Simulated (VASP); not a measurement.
# Cd2SeS under changes of volume

One of the cells (26.551 Å³/atom); the others are scaled copies at fixed shape and fractional positions:

```xyz
4
Lattice="4.2198 0.0000 0.0000 -2.1099 3.6544 0.0000 0.0000 0.0000 6.8872" Properties=species:S:1:pos:R:3 pbc="T T T"
Cd    0.0000    2.4363    0.0735
Cd    0.0000    0.0000    3.3675
Se    0.0000    2.4363    4.3169
S     0.0000    0.0000    0.8373
```

The cell comes from a database or a generator and needn't be the stable form of this composition.

| Item | Value |
| --- | --- |
| Program | VASP 6.6.1 |
| Functional | PBEsol |
| Potentials or basis | VASP PAW PBE potentials, release 64 (Cd, Se, S) |
| Cutoff | 520 eV |
| k mesh | 6 × 6 × 4 |
| Occupations | gaussian, width 0.02 eV |
| Spin | no spin polarisation |

```tsv
volume (Å³/atom)	energy over the lowest point (meV/atom)	pressure (GPa)	gap on the mesh (eV)	largest force (eV/Å)
25.489	8.09	2.5	0.74	0.038
26.020	1.96	1.2	0.70	0.018
26.551	0.00	0.0	0.66	0.006
27.082	?	?	?	?
27.613	6.88	-2.0	0.57	0.033
```

Problem. What does the run at 27.082 Å³/atom give?

Solution. Energy over the lowest point 1.77 meV/atom; pressure -1.1 GPa; gap on the mesh 0.61 eV; largest force 0.017 eV/Å.

Worked out: A Birch-Murnaghan fit of order 2 (a polynomial in V^(-2/3)) to the other rows has its minimum at 26.56 Å³/atom with B0 = V·E''(V) = 56 GPa at fixed shape and positions, which overstates the stiffness. It gives 1.75 meV/atom at 27.082 Å³/atom, against the run's 1.77, and -dE/dV = -1.1 GPa, against -1.1. A straight line through the other rows of the gap, of slope -2.13 eV per unit of ln V (its deformation potential), gives 0.61 eV, against the run's 0.61.

Energies are extrapolated to zero smearing.

Caveats: the PAW data sets were made with another functional, which shifts forces and pressure a little.

Spin-orbit coupling on Cd, Se is left out.

Cost: 5 timed runs behind this (PBEsol equation of state; inputs of 4 atoms) took 26 to 34 s of wall time each (median 29 s), on 2 MPI ranks of Intel Xeon Platinum 8488C (Sapphire Rapids). Launch command: `mpirun -np 2 vasp_std > vasp.out`. The hosts were shared with other jobs, which can slow a run.
